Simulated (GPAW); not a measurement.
TiSeS in GPAW: convergence with bands over the usual count

Input of the first run (bands over the usual count 0.72); the others differ in this setting and in those tied to it:

The input run.py:

```python
from ase.dft.bandgap import bandgap
from ase.io import read, write
from ase.units import GPa
from gpaw import GPAW, PW, setup_paths

setup_paths.insert(0, '.')

atoms = read('POSCAR')

calc = GPAW(mode=PW(600),
            xc='PBEsol',
            kpts={'size': (7, 7, 4), 'gamma': True},
            occupations={'name': 'fermi-dirac', 'width': 0.05},
            nbands=17,
            convergence={'density': 1e-05, 'energy': 1e-05},
            maxiter=100,
            txt='gpaw.txt')
atoms.calc = calc
energy = atoms.get_potential_energy()
forces = atoms.get_forces()
stress = atoms.get_stress()
calc.write('gs.gpw')
write('result.traj', atoms)
print(f'Energy: {energy:.6f} eV')
print('Forces (eV/A):')
print(forces.round(4))
print('Stress (GPa):', (stress / GPa).round(3))
print('Fermi level:', round(calc.get_fermi_level(), 4), 'eV')
print(f'Gap: {bandgap(calc)[0]:.4f} eV, direct: {bandgap(calc, direct=True)[0]:.4f} eV')
```

Contents of POSCAR:

```
TiSeS
1.0
    3.4882679803      0.0000000000      0.0000000000
   -1.7441339901      3.0209286861      0.0000000000
    0.0000000000      0.0000000000      6.1818937500
Se Ti S
1 1 1
Direct
    0.6666666667      0.3333333333      0.2432106800
    0.3333333333      0.6666666667      0.9859768000
    0.0000000000      0.0000000000      0.7708135100
```

Potentials or basis: PAW data sets generated in the run's folder for this functional, pw.

Run with:

```console
$ gpaw-setup -f PBEsol S Se Ti
$ OMP_NUM_THREADS=1 python run.py
```

The cell comes from a database or a generator and needn't be the stable form of this composition.

Hardware: 1 thread of Intel(R) Xeon(R) Platinum 8488C (Sapphire Rapids) (shared host).

| bands over the usual count | energy less the tightest run, at zero smearing (meV/atom) | SCF cycles | CPU time (s) | peak memory (GiB) |
| --- | --- | --- | --- | --- |
| 0.72 | 0.00 | 12 | 12 | 0.18 |
| 0.8 | 0.00 | 12 | 15 | 0.18 |
| 0.9 | 0.00 | 12 | 16 | 0.19 |
| 1 | 0.00 | 12 | 17 | 0.19 |
| 1.3 | 0.00 | 11 | 25 | 0.2 |
| 1.7 | 0.00 | 11 | 25 | 0.2 |
| 2.5 | 0.00 | 11 | 39 | 0.22 |

Against the tightest run, the energy stays within 1 meV/atom from 0.72 on. The tightest run that finished is the yardstick and may itself not be fully converged.

Caveat, for the tightest run too: this functional lacks dispersion, which binds the layers, so the pressure and a relaxed spacing across them are unreliable.
